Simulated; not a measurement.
**NaSnN at several levels of theory**

One geometry, relaxed with PBE, and single points on it; plane waves with PAW potentials, scalar-relativistic unless the row names spin-orbit coupling. No spin polarisation. Meshes are on the primitive cell of 6 atoms. Gaps are the least over mesh and band path; pressure is positive in compression. Smearing is Gaussian, 0.02 eV.

```cif
data_structure
_symmetry_space_group_name_H-M 'P6_3mc'
_symmetry_Int_Tables_number 186
_cell_length_a 3.3665
_cell_length_b 3.3665
_cell_length_c 11.0154
_cell_angle_alpha 90.000
_cell_angle_beta 90.000
_cell_angle_gamma 120.000
_cell_volume 108.12
loop_
_atom_site_label
_atom_site_type_symbol
_atom_site_symmetry_multiplicity
_atom_site_Wyckoff_symbol
_atom_site_fract_x
_atom_site_fract_y
_atom_site_fract_z
_atom_site_occupancy
Na1 Na 2 b 0.33333 0.66667 0.24432 1
Sn1 Sn 2 a 0.00000 0.00000 0.00094 1
N1 N 2 b 0.66667 0.33333 0.09938 1
```

```json
{"level": "PBE", "cutoff (eV)": "420", "k mesh": "9×9×4", "gap (eV)": "0.92", "pressure (GPa)": "0.0", "rough cost with bands (core-min)": "1.8"}
```

Q: What do r2SCAN, PBE with spin-orbit coupling, LDA give on the same cell?

A:
```json
{"level": "r2SCAN", "cutoff (eV)": "500", "k mesh": "9×9×4", "gap (eV)": "1.33", "pressure (GPa)": "-2.5", "rough cost with bands (core-min)": "2.9"}
{"level": "PBE with spin-orbit coupling", "cutoff (eV)": "420", "k mesh": "9×9×4", "gap (eV)": "0.91", "pressure (GPa)": "0.0", "rough cost with bands (core-min)": "3"}
{"level": "LDA", "cutoff (eV)": "420", "k mesh": "9×9×4", "gap (eV)": "0.89", "pressure (GPa)": "-5.1", "rough cost with bands (core-min)": "1.8"}
```

Hardware for the timed runs behind this: one thread of Arm Neoverse V2. The hosts were shared, and the program was a development build.
